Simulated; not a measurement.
## Magnetic states of BaFeO3

```
CELL_PARAMETERS angstrom
8.04000 0.00000 0.00000
0.00000 4.02000 0.00000
0.00000 0.00000 4.02000
ATOMIC_POSITIONS crystal
Ba 0.00000 0.00000 0.00000
Fe 0.25000 0.50000 0.50000
O 0.25000 0.50000 0.00000
O 0.00000 0.50000 0.50000
O 0.25000 0.00000 0.50000
Ba 0.50000 0.00000 0.00000
Fe 0.75000 0.50000 0.50000
O 0.75000 0.50000 0.00000
O 0.50000 0.50000 0.50000
O 0.75000 0.00000 0.50000
```

Method: PBE with U_eff = 4.0 eV on Fe d (all-electron-ortho-atomic projectors), PAW datasets, plane waves to 420 eV, 4×7×7 Γ-centred mesh, fermi-dirac occupations of width 0.050 eV. The atoms are fixed and numbered as listed; spin is collinear, without spin-orbit coupling.

The cycle has several fixed points for this cell. Moments (μB):

```csv
state,Fe2,Fe7,other atoms together,size of the net moment a cell
A,3.56,-3.56,0.00,0.00
B,0.00,0.00,0.00,0.00
C,3.58,3.58,0.41,8.27
```

Site moments are taken in small spheres that don't touch (radius about 0.4 of the atom's shortest bond), so those of the magnetic atoms read low, and they needn't add up to the net moment. State B was run without spin polarisation.

Question: Which state has the lowest energy at zero smearing, and how far up are the others?

Answer: State C (parallel moments) is lowest; A (antiparallel, compensated) lies 13.2 meV above it, B (without moments) lies 491 meV above it, all counted an atom of the cell.

Question: How much does the cell gain by forming moments?

Answer: 491 meV an atom of the cell, or 2453 meV for each Fe atom, against state B, which has none. That state isn't the paramagnet, which keeps its moments, so this is no ordering energy, and a U raises it further by its penalty on part-filled orbitals.

The cell is that of a Crystallography Open Database entry, unchanged but doubled along one cell vector so that moments can oppose. Note on the entry: the entry's cell lengths or inner coordinates differ somewhat from later room-temperature determinations.

Caveats: only orders that fit this cell and collinear spins were tried, so the true order may need a larger cell or canted moments; atoms and cell are not relaxed, and each state would relax in its own way; a gapless lowest state in a 3d oxide, halide or chalcogenide is often a failure of the level, in order as well as gap; the U is a value in common use, not computed for this crystal; the k mesh is coarse, so differences of a few meV are uncertain where a state is a metal; one start a pattern, so a lower state of the same pattern may exist.
